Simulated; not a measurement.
# TiPd (P4/mmm): convergence with wavefunction cutoff

Aim: find how far wavefunction cutoff must go before the results for TiPd settle, at r2SCAN. This setting moves, with any that are tied to it; all else stays.

Program: an electronic-structure code. These are calculated values, not measurements. Logs are shortened: lines on timing, memory, paths and dates and some standing lists are left out, and cuts for length are marked.

## (1) Starting point

Symmetry: P4/mmm, No. 123, tetragonal system. Conventional cell: a = 2.815 Å, b = 2.815 Å, c = 3.866 Å, α = 90.00°, β = 90.00°, γ = 90.00°. Around Pd (site symmetry 4/mmm) lie 8 Ti at 2.77 Å and 4 Pd at 2.81 Å. Ti (site symmetry 4/mmm) is surrounded by 8 Pd at 2.77 Å and 4 Ti at 2.81 Å.

The cell comes from a database or a generator and needn't be the stable form of this composition.

## (2) With wavefunction cutoff 400 eV

Input file input.yaml:

```yaml
crystal:
  lattice:
    - [2.81470904, 0.0, 0.0]
    - [0.0, 2.81470904, 0.0]
    - [0.0, 0.0, 3.86576424]
  atoms:
    - { symbol: Pd, position: [0.5, 0.5, 0.5] }
    - { symbol: Ti, position: [0.0, 0.0, 0.0] }
hamiltonian:
  xc: r2scan
  pseudopotentials: { kind: nc_fr, accuracy: standard }
magnetization:
  noncollinear: true
  spin_orbit: true
kpoints:
  mp_grid: { grid: [8, 8, 6] }
scf:
  occupations: { method: gaussian, width: 0.05 }
output:
  forces: true
  stress: true
  eigenvalues: true
basis:
  ecutwfc: "400 eV"
```

Potentials or basis: PseudoDojo standard (PBE files).

Launch:

```console
$ dft run input.yaml --threads 2 --pin off --max-ram 5632MiB --backend cpu --events-out ev --progress --plain --runs-dir out
```

Output:

```text
Warning: basis.ecutwfc = 400 eV is below the records' recommended 1142.878222 eV, and the density's cutoff is lower with it unless basis.ecutrho_ratio is high enough to keep the records' density cutoff: compare with a run at a higher cutoff
Warning: hamiltonian.xc reads the kinetic-energy density τ on the library's norm-conserving files, and those of Pd, Ti were made for PBE. This build holds files of Pd, Ti that were made for r²SCAN, which a deck under this functional can read where it names no table (hamiltonian.pseudopotentials.accuracy or source), types no xc_functional and has no exact exchange, max_exx_coeff or level of output.embedding that keeps them out. To compare such runs, type hamiltonian.pseudopotentials: {kind: paw, frozen_core: stored} on both or, where PAW refuses one, {kind: nc, accuracy: standard}
Warning: RAYON_NUM_THREADS=2 ignored (pool sized by the plan → 2); use --threads N
Engine: dft, aarch64-unknown-linux-gnu
Pseudopotentials: kind: nc_fr
Pseudopotential: Pd, nc_fr, valence charge 18, recommended cutoff 1115.666836 eV (normal), Pd.nc_fr.paw (PseudoDojo's, or run here from an input of PseudoDojo's; its table is named by hamiltonian.pseudopotentials.accuracy)
Pseudopotential: Ti, nc_fr, valence charge 12, recommended cutoff 1142.878222 eV (normal), Ti.nc_fr.paw (PseudoDojo's, or run here from an input of PseudoDojo's; its table is named by hamiltonian.pseudopotentials.accuracy)
Functional definition: r2SCAN
  parameter k0 = 0.174
  parameter k1 = 0.065
  parameter a1 = 4.9479
  exchange = r2scan_x(k0 = k0, k1 = k1, a1 = a1)
  correlation = r2scan_c
non-collinear run that drives no moment, with spin-orbit: no starting moment large enough to seed its density (crystal.atoms[].spin), no starting occupations that ask for one, no magnetisation constraint and no magnetic field, so the semilocal B_xc is pinned to zero
Crystal: 2 atoms, lattice volume = 30.627 Å³
Basis set: ecut = 400 eV, 553 PW (Γ), exchange–correlation on 80×80×108 points (64 copies of the dense FFT grid, shifted against one another)
Bands: 38, of which v1, the nominal top of the filled ones, is band 30 counted from 1 (29 counted from 0)
Symmetry: 16 space group operations + 16 with time reversal
Magnetic group: BNS 123.340 (UNI 1000), of the structure as read, at distance tolerance 3.1e-5 Å
k-points: 60 of 384
Projection manifold: j_resolved (fully-relativistic pseudo-atomic orbitals)
Non-local potential: Pd, projectors of the file, l = 0: 2, l = 1: 4, l = 2: 4
Non-local potential: Ti, projectors of the file, l = 0: 2, l = 1: 4, l = 2: 4
Initial density: superposition of atomic densities (chi_scale 0.1, normalization cell, long waves kept (reshape's long-wave potential 0.00 eV rms))
Initial wavefunctions: pseudopotential atomic-orbital guess
Functional: x = r2scan, c = r2scan; τ floored in thin density (d = 2e-4 eV/Å³)
SCF iter   1: F=—  HF=-5325.404244 eV  |F-HF|=—  |Δ(HF+E_count)|=         —  Δρ=5.24e-1  dr2=1.25e2  dr2_τ=2.85e1  dr2_m=0.00e0 (ungated)  ethr=3.10e-3  |M|=0.00e0 ∫|m|=0.00e0 μB  |m|>n=0.0e0 m-floor=0.0e0 τ_xc=0.0e0  β_m=0.30  ⟨swp⟩=11.7  Hψ=7399  notcnv=0  defer=4
preconditioner: auto → none  [metal: Δε(μ)=0.044 eV  Ē_g=5.546 eV  σ=0.050 eV  W_gap=0.42  n_scr=6 (ndim 8)  ℏωp=25.1 eV  f_vac=0.000  D(μ)=1.42/eV (n_scr^D=14)  sad-step TF]
SCF iter   2: F=—  HF=-5310.603808 eV  |F-HF|=—  |Δ(HF+E_count)|=    1.48e1  Δρ=1.63e-1  dr2=5.61e0  dr2_τ=6.96e0  dr2_m=0.00e0 (ungated)  ethr=3.10e-3  |M|=0.00e0 ∫|m|=0.00e0 μB  |m|>n=0.0e0 m-floor=0.0e0 τ_xc=0.0e0  β_m=0.33  ⟨swp⟩=4.1  Hψ=3192  notcnv=0  defer=188
SCF iter   3: F=—  HF=-5309.724289 eV  |F-HF|=—  |Δ(HF+E_count)|=   8.80e-1  Δρ=8.13e-2  dr2=1.68e0  dr2_τ=3.29e-1  dr2_m=0.00e0 (ungated)  ethr=3.10e-3  |M|=0.00e0 ∫|m|=0.00e0 μB  |m|>n=0.0e0 m-floor=0.0e0 τ_xc=0.0e0  β_m=0.38  ⟨swp⟩=3.1  Hψ=2763  notcnv=0  defer=166
SCF iter   4: F=—  HF=-5309.648843 eV  |F-HF|=—  |Δ(HF+E_count)|=   7.54e-2  Δρ=2.92e-2  dr2=8.40e-2  dr2_τ=4.69e-2  dr2_m=0.00e0 (ungated)  ethr=3.10e-3  |M|=0.00e0 ∫|m|=0.00e0 μB  |m|>n=0.0e0 m-floor=0.0e0 τ_xc=0.0e0  β_m=0.58  ⟨swp⟩=3.6  Hψ=2465  notcnv=0  defer=166
SCF iter   5: F=—  HF=-5309.705028 eV  |F-HF|=—  |Δ(HF+E_count)|=   5.62e-2  Δρ=9.47e-3  dr2=1.91e-2  dr2_τ=4.86e-3  dr2_m=0.00e0 (ungated)  ethr=2.80e-4  |M|=0.00e0 ∫|m|=0.00e0 μB  |m|>n=0.0e0 m-floor=0.0e0 τ_xc=0.0e0  β_m=0.68  ⟨swp⟩=3.0  Hψ=2236  notcnv=0  defer=176
SCF iter   6: F=—  HF=-5309.705768 eV  |F-HF|=—  |Δ(HF+E_count)|=   7.40e-4  Δρ=1.68e-3  dr2=6.59e-4  dr2_τ=6.47e-5  dr2_m=0.00e0 (ungated)  ethr=6.38e-5  |M|=0.00e0 ∫|m|=0.00e0 μB  |m|>n=0.0e0 m-floor=0.0e0 τ_xc=0.0e0  β_m=0.62  ⟨swp⟩=2.6  Hψ=1965  notcnv=0  defer=174
SCF iter   7: F=—  HF=-5309.705735 eV  |F-HF|=—  |Δ(HF+E_count)|=   3.30e-5  Δρ=9.42e-4  dr2=8.35e-5  dr2_τ=5.75e-6  dr2_m=0.00e0 (ungated)  ethr=2.20e-6  |M|=0.00e0 ∫|m|=0.00e0 μB  |m|>n=0.0e0 m-floor=0.0e0 τ_xc=0.0e0  β_m=0.81  ⟨swp⟩=2.6  Hψ=1797  notcnv=0  defer=174
SCF iter   8: F=—  HF=-5309.705751 eV  |F-HF|=—  |Δ(HF+E_count)|=   1.59e-5  Δρ=1.53e-4  dr2=2.92e-6  dr2_τ=9.19e-7  dr2_m=0.00e0 (ungated)  ethr=2.78e-7  |M|=0.00e0 ∫|m|=0.00e0 μB  |m|>n=0.0e0 m-floor=0.0e0 τ_xc=0.0e0  β_m=0.83  ⟨swp⟩=2.5  Hψ=2028  notcnv=0  defer=174
SCF iter   9: F=-5309.705750 eV  HF=-5309.705750 eV  |F-HF|=2.66e-8  |Δ(HF+E_count)|=   1.06e-6  Δρ=2.13e-5  dr2=8.15e-8  dr2_τ=1.04e-8  dr2_m=0.00e0 (ungated)  ethr=3.33e-10  |M|=0.00e0 ∫|m|=0.00e0 μB  |m|>n=0.0e0 m-floor=0.0e0 τ_xc=0.0e0  ⟨swp⟩=13.0  Hψ=8071  notcnv=0
SCF 1 converged in 9 iterations: F = -5309.705750 eV  dr2 = 8.15e-8
SCF converged after 9 iterations
Magnetization: |M| = 0.0000 μB,  M = (+0.0000, +0.0000, +0.0000) μB
Absolute magnetization: 0.0000 μB (∫|m|)
  site 0: m = (+0.0000, +0.0000, +0.0000) μB, |m| = 0.0000 μB  (R = 1.14 Å)
  site 1: m = (+0.0000, +0.0000, +0.0000) μB, |m| = 0.0000 μB  (R = 1.14 Å)
Free energy (F): -5309.705750 eV
Harris-Foulkes:  -5309.705750 eV  (|F-HF|=2.66e-8)
Internal energy: -5309.703668 eV  (E = F + TS)
E sigma→0 (E₀):  -5309.704709 eV
Entropy (-TS):   -0.002082 eV (-1.041 meV/atom)
Fermi energy:    18.736678 eV
--- Per-component energies (eV) ---
  E_band       = -371.888426
  E_kinetic    = 1771.718405
  E_local      = -3517.223316  (includes V_loc(G=0)·N_el)
  E_nonlocal   = 102.820275
  E_hartree    = 1020.614099
  E_xc         = -843.486128
  E_vxc        = -826.707440  (∫ρ·V_xc dr)
  E_vtau       = 56.275147  (kinetic-family band-sum trace: ∫τ·v_τ [+ j·A + Jᵃ·Aᵃ] dr)
  E_ewald      = -3844.147002
  E_smearing   = -0.002082  (= −TS)
  E_closure    = 0.000000  (closes the sum)
  Σ components = -5309.705750   (vs F -5309.705750, Δ=0.00e0)
--- Forces (eV/Å), atoms counted from 1 ---
  atom   1  Pd     0.00000000     0.00000000     0.00000000
  atom   2  Ti    -0.00000000     0.00000000     0.00000000
  max |Σ_I F_I| component: 2.47e-32 eV/Å
--- Stress (GPa, compression-positive) ---
        0.034506       0.000000       0.000000
        0.000000       0.034506       0.000000
        0.000000       0.000000      -4.171708
  P = ⅓ Tr σ = -1.3676 GPa (-13.676 kbar)
--- Band table (eV; the first three rows and the last of 60) ---
  k-point 0: bands = ["-71.9244", "-71.9244", "-43.9763", "-43.9763", "-41.2827", "-41.2827", "-36.7076", "-36.7076", "-36.6561", "-36.6561", "-20.0094", "-20.0094", "-19.4006", "-19.4006", "-19.2820", "-19.2820", "10.2713", "10.2713", "12.4733", "12.4733", "12.5002", "12.5002", "15.3790", "15.3790", "15.4979", "15.4979", "16.2636", "16.2636", "18.4614", "18.4614", "20.0974", "20.0974", "20.6419", "20.6419", "23.2638", "23.2638", "23.2953", "23.2953"]
  k-point 1: bands = ["-71.9846", "-71.9846", "-44.0210", "-44.0210", "-41.2999", "-41.2999", "-36.7200", "-36.7200", "-36.6606", "-36.6606", "-20.0394", "-20.0394", "-19.4293", "-19.4293", "-19.2938", "-19.2938", "10.6005", "10.6005", "12.6427", "12.6427", "12.7581", "12.7581", "15.3199", "15.3199", "15.4446", "15.4446", "16.1731", "16.1731", "18.2872", "18.2872", "18.5721", "18.5721", "20.6911", "20.6911", "22.5223", "22.5223", "22.5676", "22.5676"]
  k-point 2: bands = ["-72.1008", "-72.1008", "-44.1125", "-44.1125", "-41.3270", "-41.3270", "-36.7344", "-36.7344", "-36.6726", "-36.6726", "-20.0890", "-20.0890", "-19.4752", "-19.4752", "-19.3283", "-19.3283", "11.4227", "11.4227", "12.7181", "12.7181", "13.0352", "13.0352", "15.1655", "15.1655", "15.3104", "15.3104", "16.1534", "16.1534", "16.4491", "16.4491", "17.6485", "17.6485", "20.3981", "20.3981", "21.6651", "21.6651", "21.7127", "21.7127"]
  k-point 59: bands = ["-71.9387", "-71.9387", "-43.8981", "-43.8981", "-41.3678", "-41.3678", "-36.7977", "-36.7977", "-36.7641", "-36.7641", "-20.2299", "-20.2299", "-19.6282", "-19.6282", "-19.5421", "-19.5421", "12.7393", "12.7393", "13.5004", "13.5004", "13.6202", "13.6202", "15.8391", "15.8391", "16.0987", "16.0987", "17.2805", "17.2805", "17.4219", "17.4219", "17.7158", "17.7158", "21.9376", "21.9376", "24.6937", "24.6937", "26.5703", "26.5703"]
```

Wall time 10 s (2 threads of Arm Neoverse V2, shared host); peak memory 0.36 GiB.

Results:

| Property | Result |
| --- | --- |
| Free energy | -5309.7057 eV |
| Pressure | -1.4 GPa |
| Band gap on the k mesh | none (metal or under the smearing width) |

## (3) With wavefunction cutoff 500 eV

input.yaml: that of step 2 with these lines changed.

```diff
@@ -23,2 +23,2 @@
 basis:
-  ecutwfc: "400 eV"
+  ecutwfc: "500 eV"
```

Potentials or basis: PseudoDojo standard (PBE files).

Launch:

```console
$ dft run input.yaml --threads 2 --pin off --max-ram 5632MiB --backend cpu --events-out ev --progress --plain --runs-dir out
```

It took 16 s on 2 threads of Arm Neoverse V2, shared host; peak memory 0.41 GiB.

Results:

| Quantity | Value |
| --- | --- |
| Free energy | -5329.7789 eV |
| Pressure | -1.2 GPa |
| Band gap on the k mesh | none (metal or under the smearing width) |

## (4) With wavefunction cutoff 600 eV

input.yaml: that of step 3 with these lines changed.

```diff
@@ -23,2 +23,2 @@
 basis:
-  ecutwfc: "500 eV"
+  ecutwfc: "600 eV"
```

Launch:

```console
$ dft run input.yaml --threads 2 --pin off --max-ram 5632MiB --backend cpu --events-out ev --progress --plain --runs-dir out
```

Wall time 18 s (2 threads of Arm Neoverse V2, shared host); peak memory 0.45 GiB.

Results:

```
Free energy            : -5338.3923 eV
Pressure               : -2.9 GPa
Band gap on the k mesh : none (metal or under the smearing width)
```

## (5) With wavefunction cutoff 700 eV

input.yaml: that of step 4 with these lines changed.

```diff
@@ -23,2 +23,2 @@
 basis:
-  ecutwfc: "600 eV"
+  ecutwfc: "700 eV"
```

Launch:

```console
$ dft run input.yaml --threads 2 --pin off --max-ram 5632MiB --backend cpu --events-out ev --progress --plain --runs-dir out
```

It took 28 s on 2 threads of Arm Neoverse V2, shared host; peak memory 0.51 GiB.

What came out:

| Quantity | Value |
| --- | --- |
| Free energy | -5341.5619 eV |
| Pressure | -1.3 GPa |
| Band gap on the k mesh | none (metal or under the smearing width) |

## (6) With wavefunction cutoff 850 eV

input.yaml: that of step 5 with these lines changed.

```diff
@@ -23,2 +23,2 @@
 basis:
-  ecutwfc: "700 eV"
+  ecutwfc: "850 eV"
```

Potentials or basis: PseudoDojo standard (PBE files).

Launch:

```console
$ dft run input.yaml --threads 2 --pin off --max-ram 5632MiB --backend cpu --events-out ev --progress --plain --runs-dir out
```

Run time: 39 s. Hardware: 2 threads of Arm Neoverse V2, shared host; peak memory 0.59 GiB.

Results (log left out):

- Free energy: -5342.9352 eV
- Pressure: -1.3 GPa
- Band gap on the k mesh: none (metal or under the smearing width)

## (7) With wavefunction cutoff 1000 eV

input.yaml: that of step 6 with these lines changed.

```diff
@@ -23,2 +23,2 @@
 basis:
-  ecutwfc: "850 eV"
+  ecutwfc: "1000 eV"
```

Launch:

```console
$ dft run input.yaml --threads 2 --pin off --max-ram 5632MiB --backend cpu --events-out ev --progress --plain --runs-dir out
```

It took 36 s on 2 threads of Arm Neoverse V2, shared host; peak memory 0.69 GiB.

It converged, with:

* Free energy: -5343.1130 eV
* Pressure: -1.1 GPa
* Band gap on the k mesh: none (metal or under the smearing width)

## (8) With wavefunction cutoff 1200 eV

input.yaml: that of step 7 with these lines changed.

```diff
@@ -23,2 +23,2 @@
 basis:
-  ecutwfc: "1000 eV"
+  ecutwfc: "1200 eV"
```

Launch:

```console
$ dft run input.yaml --threads 2 --pin off --max-ram 5632MiB --backend cpu --events-out ev --progress --plain --runs-dir out
```

It took 51 s on 2 threads of Arm Neoverse V2, shared host; peak memory 0.81 GiB.

Results (log left out):

| Quantity | Value |
| --- | --- |
| Free energy | -5343.1240 eV |
| Pressure | -1.1 GPa |
| Band gap on the k mesh | none (metal or under the smearing width) |

## (9) With wavefunction cutoff 1400 eV

input.yaml: that of step 8 with these lines changed.

```diff
@@ -23,2 +23,2 @@
 basis:
-  ecutwfc: "1200 eV"
+  ecutwfc: "1400 eV"
```

Potentials or basis: PseudoDojo standard (PBE files).

Launch:

```console
$ dft run input.yaml --threads 2 --pin off --max-ram 5632MiB --backend cpu --events-out ev --progress --plain --runs-dir out
```

Run time: 65 s. Hardware: 2 threads of Arm Neoverse V2, shared host; peak memory 0.97 GiB.

Results (log left out):

```yaml
Free_energy: -5343.1251 eV
Pressure: -1.1 GPa
Band_gap_on_the_k_mesh: none (metal or under the smearing width)
```

## (10) With wavefunction cutoff 1700 eV

input.yaml: that of step 9 with these lines changed.

```diff
@@ -23,2 +23,2 @@
 basis:
-  ecutwfc: "1400 eV"
+  ecutwfc: "1700 eV"
```

Launch:

```console
$ dft run input.yaml --threads 2 --pin off --max-ram 5632MiB --backend cpu --events-out ev --progress --plain --runs-dir out
```

It took 91 s on 2 threads of Arm Neoverse V2, shared host; peak memory 1.2 GiB.

The run converged. Its results:

```
Free energy            : -5343.1258 eV
Pressure               : -1.1 GPa
Band gap on the k mesh : none (metal or under the smearing width)
```

## (11) Result

```tsv
wavefunction cutoff	energy less the tightest run, at zero smearing (meV/atom)	pressure (GPa)	SCF cycles	CPU time (s)	peak memory (GiB)
400 eV	16709.73	-1.37	9	20	0.36
500 eV	6673.49	-1.19	9	31	0.41
600 eV	2366.69	-2.88	10	35	0.45
700 eV	781.93	-1.29	12	55	0.51
850 eV	95.33	-1.33	12	77	0.59
1000 eV	6.43	-1.13	12	71	0.69
1200 eV	0.94	-1.13	13	100	0.81
1400 eV	0.39	-1.13	13	130	0.97
1700 eV	0.00	-1.13	13	180	1.2
```

Against the tightest run, the energy stays within 1 meV/atom from 1200 eV on; the pressure stays within 0.1 GPa from 1000 eV on. The tightest run that finished is the yardstick and may itself not be fully converged.

Caveats: the meta-GGA runs on potentials made for a GGA; the potentials were made for another functional, which shifts forces and pressure.
